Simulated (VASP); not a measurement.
# Nd (Fm-3m) in VASP: reference runs, part 2 of 2

VASP 6.6.1. Earlier steps stand in the parts before.

### Step 4. Equation of state, PBE, collinear spin, ferromagnetic start, 33.23 Å³/atom (volume scaled by 0.94)

File INCAR:

```
SYSTEM = Nd
PREC = Accurate
ENCUT = 520
EDIFF = 1E-7
ISMEAR = -1
SIGMA = 0.05
LREAL = .False.
LASPH = .True.
NELM = 150
ALGO = Normal
ISIF = 2
LWAVE = .False.
LCHARG = .False.
ISPIN = 2
MAGMOM = 3
LORBIT = 11
LMAXMIX = 6
GGA = PE
NBANDS = 17
```

File KPOINTS:

```
Automatic mesh
0
Gamma
  9 9 9
  0 0 0
```

File POSCAR:

```
Nd
1.0
    0.0000000000      2.5517438879      2.5517438879
    2.5517438879      0.0000000000      2.5517438879
    2.5517438879      2.5517438879      0.0000000000
Nd
1
Direct
    0.0000000000      0.0000000000      0.0000000000
```

Potentials or basis: VASP PAW PBE potentials, release 64 (Nd).

Command:

```sh
$ cat potpaw_PBE.64/Nd/POTCAR > POTCAR
$ mpirun -np 1 vasp_std > vasp.out
```

OUTCAR:

```text
SYSTEM = Nd
   PREC = Accurate
   ENCUT = 520
   EDIFF = 1E-7
   ISMEAR = -1
   LREAL = .False.
   LASPH = .True.
   NELM = 150
   ISIF = 2
   ISPIN = 2
   LORBIT = 11
   GGA = PE

 Found     35 irreducible k-points:

 Following reciprocal coordinates:
            Coordinates               Weight
  0.000000  0.000000  0.000000      1.000000
  0.111111  0.000000  0.000000      8.000000
  0.222222  0.000000  0.000000      8.000000
  0.333333  0.000000  0.000000      8.000000
  0.444444  0.000000  0.000000      8.000000
  0.111111  0.111111  0.000000      6.000000
   k-points           NKPTS =     35   k-points in BZ     NKDIM =     35   number of bands    NBANDS=     17
   number of dos      NEDOS =    301   number of ions     NIONS =      1
   total plane-waves  NPLWV =  21952
   dimension x,y,z NGX =    28 NGY =   28 NGZ =   28
   dimension x,y,z NGXF=    56 NGYF=   56 NGZF=   56
   ions per type =               1
   NGX,Y,Z   is equivalent  to a cutoff of  12.90, 12.90, 12.90 a.u.
   NGXF,Y,Z  is equivalent  to a cutoff of  25.80, 25.80, 25.80 a.u.
 SYSTEM =  Nd
   PREC   = accura    normal or accurate (medium, high low for compatibility)
   ISTART =      0    job   : 0-new  1-cont  2-samecut
   ICHARG =      2    charge: 1-file 2-atom 10-const
   ISPIN  =      2    spin polarized calculation?
   LNONCOLLINEAR =      F non collinear calculations
   LSORBIT =      F    spin-orbit coupling
   LASPH  =      T    aspherical Exc in radial PAW
   ENCUT  =  520.0 eV  38.22 Ry    6.18 a.u.   6.71  6.71  6.71*2*pi/ulx,y,z
   NELM   =    150;   NELMIN=  2; NELMDL= -5     # of ELM steps
   EDIFF  = 0.1E-06   stopping-criterion for ELM
   LREAL  =      F    real-space projection
[... 302 lines left out ...]

 total charge

# of ion       s       p       d       f       tot
--------------------------------------------------
    1        2.027   5.353   0.585   3.254  11.218

 magnetization (x)

# of ion       s       p       d       f       tot
--------------------------------------------------
    1       -0.005  -0.093   0.208   3.222   3.331

  FORCE on cell =-STRESS in cart. coord.  units (eV):
  Direction    XX          YY          ZZ          XY          YZ          ZX
  --------------------------------------------------------------------------------------
  -------------------------------------------------------------------------------------
  Total        0.1590227      0.1590227      0.1590227      0.0000000      0.0000000      0.0000000
  in kB        7.6670534      7.6670534      7.6670534      0.0000000      0.0000000      0.0000000
  external PRESSURE =       7.6670534 kB  Pullay stress =       0.0000000 kB

 VOLUME and BASIS-vectors are now :
 -----------------------------------------------------------------------------
  energy-cutoff  :      520.00
  volume of cell :       33.23
      direct lattice vectors                 reciprocal lattice vectors
     0.000000000  2.551743888  2.551743888    -0.195944429  0.195944429  0.195944429
     2.551743888  0.000000000  2.551743888     0.195944429 -0.195944429  0.195944429
     2.551743888  2.551743888  0.000000000     0.195944429  0.195944429 -0.195944429

  length of vectors
     3.608710814  3.608710814  3.608710814     0.339385707  0.339385707  0.339385707

 FORCES acting on ions
    electron-ion (+dipol)            ewald-force                    non-local-force                 convergence-correction
 -----------------------------------------------------------------------------------------------
   0.160E-14 -.144E-15 -.176E-14   -.126E-15 0.330E-15 -.535E-15   0.000E+00 0.000E+00 0.000E+00   -.133E-14 -.574E-13 -.291E-13
 -----------------------------------------------------------------------------------------------
   0.160E-14 -.144E-15 -.176E-14   -.126E-15 0.330E-15 -.535E-15   0.000E+00 0.000E+00 0.000E+00   -.133E-14 -.574E-13 -.291E-13

 POSITION                                       TOTAL-FORCE (eV/Angst)
 -----------------------------------------------------------------------------------
      0.00000      0.00000      0.00000         0.000000      0.000000      0.000000
 -----------------------------------------------------------------------------------
    total drift:                                0.000000     -0.000000     -0.000000

--------------------------------------------------------------------------------------------------------

  FREE ENERGIE OF THE ION-ELECTRON SYSTEM (eV)
  ---------------------------------------------------
  free  energy   TOTEN  =        -6.4988708615 eV

  energy  without entropy=       -6.4703937065  energy(sigma->0) =       -6.48463228

--------------------------------------------------------------------------------------------------------

--------------------------------------------------------------------------------------------------------

 total charge

# of ion       s       p       d       f       tot
--------------------------------------------------
    1        2.027   5.353   0.585   3.254  11.218

 magnetization (x)

# of ion       s       p       d       f       tot
--------------------------------------------------
    1       -0.005  -0.093   0.208   3.222   3.331

=======================================================================
```

OSZICAR:

```text
N       E                     dE             d eps       ncg     rms          rms(c)
DAV:   1     0.889013027837E+02    0.88901E+02   -0.52053E+03  2852   0.205E+03
DAV:   2     0.177815628449E+01   -0.87123E+02   -0.77459E+02  3553   0.245E+02
[... 16 lines left out ...]
DAV:  19    -0.649886490218E+01   -0.20598E-04   -0.47724E-05  3575   0.936E-02    0.145E-02
DAV:  20    -0.649886805167E+01   -0.31495E-05   -0.22864E-06  3945   0.216E-02    0.527E-03
DAV:  21    -0.649887092754E+01   -0.28759E-05   -0.67580E-07  3640   0.142E-02    0.345E-03
DAV:  22    -0.649887104435E+01   -0.11680E-06   -0.23093E-08  1372   0.152E-03    0.314E-03
DAV:  23    -0.649887088525E+01    0.15909E-06   -0.78471E-09  1258   0.233E-03    0.208E-03
DAV:  24    -0.649887086146E+01    0.23795E-07   -0.10567E-08  1259   0.133E-03
   1 F= -.64988709E+01 E0= -.64846323E+01  d E =-.284772E-01  mag=     4.0365
```

stdout:

```text
POSCAR found type information on POSCAR Nd
 POSCAR found :  1 types and       1 ions
 scaLAPACK will be used
 LDA part: xc-table for (Slater+PW92), standard interpolation
 POSCAR, INCAR and KPOINTS ok, starting setup
 FFT: planning ... GRIDC
 FFT: planning ... GRID_SOFT
 FFT: planning ... GRID
 WAVECAR not read
 entering main loop
```

Results:

| Property | Result |
| --- | --- |
| Free energy | -6.4989 eV |
| Pressure | 0.8 GPa |
| Band gap on the k mesh | none (metal or under the smearing width) |
| Net moment | 4.04 μB per cell |
| Site moments | Nd +3.33 μB |
| Valence electrons inside the program's atomic spheres | Nd 11.22 |

Caveat: the magnetic or orbital state may not be the lowest; spin-orbit coupling is left out, which moves the levels of the heavy elements.

### Step 5. Equation of state, PBE, collinear spin, ferromagnetic start, 33.94 Å³/atom (volume scaled by 0.96)

INCAR, as its differences from that of step 4:

```diff
@@ -8,3 +8,3 @@
 LASPH = .True.
-NELM = 150
+NELM = 100
 ALGO = Normal
```

File KPOINTS:

```
regular mesh
0
Gamma
  9 9 9
  0 0 0
```

File POSCAR:

```
Nd
1.0
    0.0000000000      2.5697145074      2.5697145074
    2.5697145074      0.0000000000      2.5697145074
    2.5697145074      2.5697145074      0.0000000000
Nd
1
Direct
    0.0000000000      0.0000000000      0.0000000000
```

Command:

```sh
$ cat potpaw_PBE.64/Nd/POTCAR > POTCAR
$ mpirun -np 1 vasp_std > vasp.out
```

The run converged. Its results:

* Free energy: -6.5024 eV
* Pressure: 0.5 GPa
* Band gap on the k mesh: none (metal or under the smearing width)
* Net moment: 4.10 μB per cell
* Site moments: Nd +3.35 μB
* Valence electrons inside the program's atomic spheres: Nd 11.21

Caveat: the magnetic or orbital state may not be the lowest; spin-orbit coupling is left out, which moves the levels of the heavy elements.

### Step 6. Equation of state, PBE, collinear spin, ferromagnetic start, 34.64 Å³/atom (volume scaled by 0.98)

File INCAR:

```
PREC = Accurate
ENCUT = 520
EDIFF = 1E-7
ISMEAR = -1
SIGMA = 0.05
LREAL = False
LASPH = True
NELM = 100
ALGO = Normal
ISIF = 2
LWAVE = False
LCHARG = False
ISPIN = 2
MAGMOM = 3
LORBIT = 11
LMAXMIX = 6
GGA = PE
NBANDS = 17
```

File KPOINTS:

```
Automatic mesh
0
Gamma
  9 9 9
```

File POSCAR:

```
Nd
1.0
    0.0000000000      2.5874372364      2.5874372364
    2.5874372364      0.0000000000      2.5874372364
    2.5874372364      2.5874372364      0.0000000000
Nd
1
Direct
    0.0000000000      0.0000000000      0.0000000000
```

Potentials or basis: VASP PAW PBE potentials, release 64 (Nd).

Command:

```sh
$ cat potpaw_PBE.64/Nd/POTCAR > POTCAR
$ mpirun -np 1 vasp_std > vasp.out
```

Hardware: 1 thread of Intel Xeon Platinum 8559C (Emerald Rapids), shared host.

Results (log left out):

| Quantity | Value |
| --- | --- |
| Free energy | -6.5046 eV |
| Pressure | 0.2 GPa |
| Band gap on the k mesh | none (metal or under the smearing width) |
| Net moment | 4.15 μB per cell |
| Site moments | Nd +3.37 μB |
| Valence electrons inside the program's atomic spheres | Nd 11.21 |

Caveat: the magnetic or orbital state may not be the lowest; spin-orbit coupling is left out, which moves the levels of the heavy elements.

### Step 7. Equation of state, PBE, collinear spin, ferromagnetic start, 36.06 Å³/atom (volume scaled by 1.02)

File INCAR:

```
  PREC = Accurate
  ENCUT = 520
  EDIFF = 1E-7
  ISMEAR = -1
  SIGMA = 0.05
  LREAL = False
  LASPH = True
  NELM = 150
  ALGO = Normal
  ISIF = 2
  LWAVE = False
  LCHARG = False
  ISPIN = 2
  MAGMOM = 3
  LORBIT = 11
  LMAXMIX = 6
  GGA = PE
  NBANDS = 17
```

File KPOINTS:

```
regular mesh
0
Gamma
  9 9 9
```

File POSCAR:

```
Nd
1.0
    0.0000000000      2.6221720824      2.6221720824
    2.6221720824      0.0000000000      2.6221720824
    2.6221720824      2.6221720824      0.0000000000
Nd
1
Direct
    0.0000000000      0.0000000000      0.0000000000
```

Command:

```sh
$ cat potpaw_PBE.64/Nd/POTCAR > POTCAR
$ mpirun -np 1 vasp_std > vasp.out
```

Hardware: 1 thread of Intel Xeon Platinum 8559C (Emerald Rapids), shared host.

It converged, with:

```yaml
Free_energy: -6.5043 eV
Pressure: -0.6 GPa
Band_gap_on_the_k_mesh: none (metal or under the smearing width)
Net_moment: 4.20 μB per cell
Site_moments: Nd +3.39 μB
Valence_electrons_inside_the_program's_atomic_spheres: Nd 11.20
```

Caveat: the magnetic or orbital state may not be the lowest; spin-orbit coupling is left out, which moves the levels of the heavy elements.

### Step 8. Equation of state, PBE, collinear spin, ferromagnetic start, 36.77 Å³/atom (volume scaled by 1.04)

File INCAR:

```
SYSTEM = Nd
  ALGO = Normal
  EDIFF = 1E-7
  ENCUT = 520
  GGA = PE
  ISIF = 2
  ISMEAR = -1
  ISPIN = 2
  LASPH = .TRUE.
  LCHARG = .FALSE.
  LMAXMIX = 6
  LORBIT = 11
  LREAL = .FALSE.
  LWAVE = .FALSE.
  MAGMOM = 3
  NBANDS = 17
  NELM = 100
  PREC = Accurate
  SIGMA = 0.05
```

File KPOINTS:

```
k-points
0
G
  9 9 9
  0 0 0
```

File POSCAR:

```
Nd
1.0
    0.0000000000      2.6391996509      2.6391996509
    2.6391996509      0.0000000000      2.6391996509
    2.6391996509      2.6391996509      0.0000000000
Nd
1
Direct
    0.0000000000      0.0000000000      0.0000000000
```

Command:

```sh
$ cat potpaw_PBE.64/Nd/POTCAR > POTCAR
$ mpirun -np 1 vasp_std > vasp.out
```

Hardware: 1 thread of Intel Xeon Platinum 8559C (Emerald Rapids), shared host.

It converged, with:

* Free energy: -6.5017 eV
* Pressure: -0.9 GPa
* Band gap on the k mesh: none (metal or under the smearing width)
* Net moment: 4.22 μB per cell
* Site moments: Nd +3.40 μB
* Valence electrons inside the program's atomic spheres: Nd 11.20

Caveat: the magnetic or orbital state may not be the lowest; spin-orbit coupling is left out, which moves the levels of the heavy elements.

### Step 9. Equation of state, PBE, collinear spin, ferromagnetic start, 37.47 Å³/atom (volume scaled by 1.06)

File INCAR:

```
SYSTEM = Nd
  PREC = Accurate
  ENCUT = 520
  EDIFF = 1E-7
  ISMEAR = -1
  SIGMA = 0.05
  LREAL = .False.
  LASPH = .True.
  NELM = 120
  ALGO = Normal
  ISIF = 2
  LWAVE = .False.
  LCHARG = .False.
  ISPIN = 2
  MAGMOM = 3
  LORBIT = 11
  LMAXMIX = 6
  GGA = PE
  NBANDS = 17
```

File KPOINTS:

```
Automatic mesh
0
Gamma
  9 9 9
  0 0 0
```

File POSCAR:

```
Nd
1.0
    0.0000000000      2.6560102930      2.6560102930
    2.6560102930      0.0000000000      2.6560102930
    2.6560102930      2.6560102930      0.0000000000
Nd
1
Direct
    0.0000000000      0.0000000000      0.0000000000
```

Potentials or basis: VASP PAW PBE potentials, release 64 (Nd).

Command:

```sh
$ cat potpaw_PBE.64/Nd/POTCAR > POTCAR
$ mpirun -np 1 vasp_std > vasp.out
```

The run converged. Its results:

- Free energy: -6.4978 eV
- Pressure: -1.2 GPa
- Band gap on the k mesh: none (metal or under the smearing width)
- Net moment: 4.24 μB per cell
- Site moments: Nd +3.40 μB
- Valence electrons inside the program's atomic spheres: Nd 11.19

Caveat: the magnetic or orbital state may not be the lowest; spin-orbit coupling is left out, which moves the levels of the heavy elements.

### Step 10. Equation of state, PBE, collinear spin, ferromagnetic start

Potentials or basis: VASP PAW PBE potentials, release 64 (Nd).

No new run: the results of the series are fitted here.

What came out:

```yaml
Equilibrium_volume: "35.29 Å³/atom (rough: see the caveat)"
Bulk_modulus: 17.5 GPa (rough)
```

Energy against volume, from the lowest point:
| volume (Å³/atom) | energy (meV/atom) |
| --- | --- |
| 33.231 | 6.36 |
| 33.938 | 2.86 |
| 34.645 | 0.68 |
| 35.352 | 0.00 |
| 36.059 | 0.95 |
| 36.766 | 3.49 |
| 37.473 | 7.47 |

Caveat: the fit is doubtful: noisy points or a state that changes with volume; the magnetic or orbital state may not be the lowest; spin-orbit coupling is left out, which moves the levels of the heavy elements.

### Step 11. Overview

```tsv
task	cell	gap on the mesh (eV)	pressure (GPa)	moment (μB)
single point	as given	none	-0.2	4.18
single point	cell strained at random at fixed volume	none	-0.2	4.18
equation of state	as given	-	-	-
```

Alike in all rows: level PBE; potentials or basis VASP PAW PBE potentials, release 64 (Nd); spin collinear, ferromagnetic start; k mesh 9 × 9 × 9; cutoff (eV) 520; smearing fermi-dirac 0.05 eV.

Caveats: the magnetic or orbital state may not be the lowest; spin-orbit coupling is left out, which moves the levels of the heavy elements; the fit is doubtful: noisy points or a state that changes with volume (some runs).

Total energies depend on the potentials used, so only differences within one code and one set of settings carry meaning.
